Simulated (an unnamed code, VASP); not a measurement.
# Cross-check of Si62As (As-vacancy pair (E centre) in Si) between VASP and the unnamed code, part 4 of 4

One calculation is typed for both programs; each brings its own data sets. How far apart do they land? Of the first pair: The structure shown is the start of the unnamed-code relaxation below; VASP solves that cell, so the two are compared at the walk's first step.

VASP 6.6.1 and the unnamed code.

So far. Step 3 (VASP: single point, PBE, start cell, pair 1): The run ends at a pressure of 2.06 GPa, with forces up to 3.5 eV/Å. Step 5 (VASP: single point, PBE, pair 2): The run ends at a pressure of -0.12 GPa, with forces up to 0.35 eV/Å.

### Step 9. VASP: single point, PBE, start cell, pair 3

Level of this step: PBE, spin-polarised from a ferromagnetic start; plane waves and PAW (Si, As) (VASP).

The same cell, functional, mesh and smearing now go to VASP, with its own data sets.

The input, INCAR:

```
SYSTEM = Si62As
PREC = Accurate
ENCUT = 400
EDIFF = 1E-06
NELM = 200
ISMEAR = -1
SIGMA = 0.01
LREAL = Auto
ALGO = Normal
GGA = PE
NBANDS = 176
ISPIN = 2
MAGMOM = 0 -0 -0 0.01 0 0 0 0 0 -0 0 0.01 0.01 -0 0 0 -0 0 -0 -0 0.02 0 0.01 0 0.03 0 0 0 0 0.01 0 -0 0 0 -0 0.02 -0 0 0.01 0.03 0 0 0 0 0 0.01 0.17 0.02 0.02 0.01 0 0 0 0 -0 0 0 0 -0 -0 -0 0 -0
LORBIT = 11
LWAVE = .FALSE.
LCHARG = .FALSE.
ISIF = 2
ISYM = 0
NUPDOWN = 1
LASPH = .TRUE.
GGA_COMPAT = .FALSE.
NCORE = 2
```

The input, POSCAR:

```
Si62As
1.0
   10.9433375672      0.0000000000      0.0000000000
    0.0000000000     10.9433375672      0.0000000000
    0.0000000000      0.0000000000     10.9433375672
Si As
62 1
Direct
    0.9973610428      0.0083790708      0.2434371583
    0.9913482519      0.2567370313      0.9999390497
    0.2419226295      0.9927671061      0.9983611947
    0.1357044860      0.1271516109      0.3760140793
    0.1329368660      0.3738432608      0.1175225558
    0.3754250451      0.1358583696      0.1235305949
    0.9894114570      0.0013657625      0.7525024198
    0.9891799920      0.2513811699      0.5011241741
    0.2481326180      0.9942050586      0.4908799502
    0.2541313363      0.2401142233      0.7476658697
    0.1340592841      0.1197728748      0.8717060898
    0.1263217909      0.3832468819      0.6178946741
    0.3647260240      0.1231586791      0.6216385959
    0.3756947069      0.3834069793      0.8820059640
    0.0071746850      0.4948854010      0.2565274975
    0.9995229061      0.7607469795      0.0021255855
    0.2572045304      0.4972167738      0.0077840969
    0.2425382552      0.7530104001      0.2425498605
    0.1293778969      0.6152774653      0.3775594945
    0.1250493272      0.8848988657      0.1297173729
    0.3649353751      0.6284074632      0.1277083880
    0.3760962298      0.8767630479      0.3642327558
    0.0106854056      0.4982082447      0.7516895965
    0.9936056071      0.7496089698      0.5088995899
    0.2561603334      0.5071911531      0.5055301425
    0.2555829958      0.7405640144      0.7501888660
    0.1207225850      0.6179597365      0.8677624118
    0.1256017181      0.8640530315      0.6247879094
    0.3745889200      0.6358973172      0.6261503822
    0.3759107288      0.8842133344      0.8691238794
    0.4989681591      0.9948412448      0.2403788592
    0.5085064740      0.2514525375      0.0067656690
    0.7545824068      0.0090374622      0.0041915914
    0.7420452810      0.2569755326      0.2471176625
    0.6208710970      0.1176359581      0.3819976286
    0.6356417279      0.3775549255      0.1256851478
    0.8745056014      0.1172433905      0.1327352822
    0.8843144005      0.3793440506      0.3711770724
    0.5034697108      0.0102872638      0.7484580412
    0.4932608509      0.2469168097      0.5080821062
    0.7481218549      0.0106451984      0.4981568892
    0.7602259319      0.2492774241      0.7461072959
    0.6316905567      0.1190688848      0.8813483949
    0.6315191282      0.3708937950      0.6171972635
    0.8837536026      0.1184607522      0.6240745073
    0.8813793727      0.3750053377      0.8839189087
    0.4959561895      0.5090845426      0.2546219545
    0.5060833558      0.7471486601      0.9913336311
    0.7477294701      0.4895464448      0.0024105991
    0.7406424183      0.7516333979      0.2445217452
    0.6318436179      0.6182923590      0.3803307697
    0.6188272050      0.8840618267      0.1251553278
    0.8775572298      0.6166710986      0.1316583712
    0.8776993254      0.8644546458      0.3763238568
    0.4917620394      0.4987065387      0.7571209377
    0.5028719955      0.7462960865      0.5099134488
    0.7447448230      0.5084476254      0.4953885382
    0.7452377257      0.7440000777      0.7421536574
    0.6317558019      0.6166114276      0.8729423671
    0.6355722792      0.8747158663      0.6278965588
    0.8836097708      0.6182105741      0.6251415492
    0.8844553081      0.8712014905      0.8790511981
    0.2478209215      0.2451941177      0.2403875403
```

The input, KPOINTS:

```
Points of the shifted mesh
1
Reciprocal
 0.2500000000  0.2500000000  0.2500000000 1
```

Potentials, in the order of the species: Si and As (PBE family, release 64).

Run with:

```
$ mpirun -np 8 vasp_std
```

Numbers of over 12 decimals in the logs are rounded to 6 here.

What it wrote:

```text
[... set-up lines as in an earlier step ...]
 entering main loop
       N       E                     dE             d eps       ncg     rms          rms(c)
DAV:   1     0.552245560488E+03    0.55225E+03   -0.81479E+04   704   0.960E+02
DAV:   2    -0.278725133851E+03   -0.83097E+03   -0.78215E+03   840   0.163E+02
DAV:   3    -0.335943512948E+03   -0.57218E+02   -0.56139E+02   880   0.385E+01
DAV:   4    -0.337380015654E+03   -0.14365E+01   -0.14245E+01   880   0.731E+00
[...]
DAV:  21    -0.331753570413E+03   -0.49603E-05   -0.65973E-05   928   0.102E-02    0.170E-02
DAV:  22    -0.331753569764E+03    0.64884E-06   -0.20371E-05   792   0.471E-03    0.170E-02
DAV:  23    -0.331753569771E+03   -0.69231E-08   -0.29567E-06   520   0.210E-03
   1 F= -.33175357E+03 E0= -.33175251E+03  d E =-.211392E-02  mag=     1.0000
```

Parts of OUTCAR (step 9):

```text
  FREE ENERGIE OF THE ION-ELECTRON SYSTEM (eV)
  ---------------------------------------------------
  free  energy   TOTEN  =      -331.7535697711 eV

  energy  without entropy=     -331.7514558462  energy(sigma->0) =     -331.75251281

 magnetization (x)
# of ion       s       p       d       tot
------------------------------------------
    1        0.001   0.003   0.000   0.003
    2        0.000   0.000   0.000   0.000
    3       -0.000  -0.001   0.000  -0.001
    4        0.001   0.002   0.000   0.003
    5        0.000   0.002   0.000   0.002
    6       -0.000   0.000   0.000   0.000
    7        0.000  -0.000   0.000  -0.000
    8        0.000   0.001   0.000   0.001
    9       -0.000   0.000   0.000   0.000
   10       -0.000  -0.001   0.000  -0.001
   11        0.000   0.001   0.000   0.001
   12        0.000   0.005   0.000   0.005
   13        0.001   0.013   0.000   0.014
[...]
--------------------------------------------------
tot          0.068   0.306   0.001   0.375

[... 1 part as in an earlier step ...]
```

The run ends at a pressure of 0.93 GPa, with forces up to 3.6 eV/Å.

### Step 10. Side by side

What differs besides the data sets and the points named for the pairs above, as far as they apply: VASP starts from the moments at which the unnamed code ended; the data sets hold 263 valence electrons in the unnamed code (on its default PAW (the set named soft_2) files) and 253 in VASP. Total energies have different zeros and are not compared.

Forces on 10 of the 63 atoms, those with the largest forces and the largest differences (eV/Å; atoms numbered as in POSCAR):

| atom | unnamed code x, y, z | VASP x, y, z |
| --- | --- | --- |
| Si1 | 1.260, -1.552, 2.741 | 1.250, -1.545, 2.733 |
| Si2 | 2.048, -2.125, 1.029 | 2.044, -2.123, 1.017 |
| Si4 | -2.193, 0.140, -0.448 | -2.214, 0.124, -0.426 |
| Si5 | -1.728, -0.474, 0.527 | -1.744, -0.449, 0.513 |
| Si6 | 0.109, -2.191, -0.916 | 0.134, -2.217, -0.940 |
| Si27 | 1.377, 1.506, 2.166 | 1.375, 1.497, 2.165 |
| Si34 | 1.518, -1.687, 1.726 | 1.514, -1.683, 1.722 |
| Si37 | -0.984, 2.938, -1.027 | -0.975, 2.928, -1.022 |
| Si51 | -2.180, 2.349, -1.626 | -2.166, 2.337, -1.612 |
| Si57 | 2.549, -2.236, 1.290 | 2.538, -2.227, 1.275 |

The forces differ by 7.3 meV/Å r.m.s., which is 0.6 % of the r.m.s. force of 1.197 eV/Å (both taken over all components). Moments aren't recorded for both runs of this pair, so they may hold unlike magnetic states.

### Step 11. Summary of results

* r.m.s. force difference (single point, PBE, start cell, pair 1): 0.59 % of the r.m.s. force
* r.m.s. force difference (single point, PBE, pair 2): 3.7 meV/Å
* r.m.s. force difference (single point, PBE, start cell, pair 3): 0.61 % of the r.m.s. force

What this shows: The r.m.s. force difference is 3.7 meV/Å (single point, PBE, pair 2), within the 12 meV/Å picked in this series as the mark of a large difference. The data sets hold unlike numbers of valence electrons (264 in the unnamed code and 254 in VASP and 263 in the unnamed code and 253 in VASP), so part of the differences may come from the potentials. Pairs 1 and 3 hold one cell, so they aren't independent. 2 further pairs of this series are not shown here. Such differences can come from data sets, numerical settings and the points named under the comparisons, not from the functional's error against experiment.

[Lines on the potential files, build, host, timing and source positions are cut from VASP's logs without a mark.]

[Logs are printed without paths, hosts, clocks, repeated set-up lines and the standing remarks that a program may print on its own settings, such as how far it seeks lower states.]

[Hosts, paths, dates, database ids (printed as entryN), source tags and the programs' standing remarks are cut or masked in the printed files.]

[VASP runs that did not converge can be left out without a line of their own.]
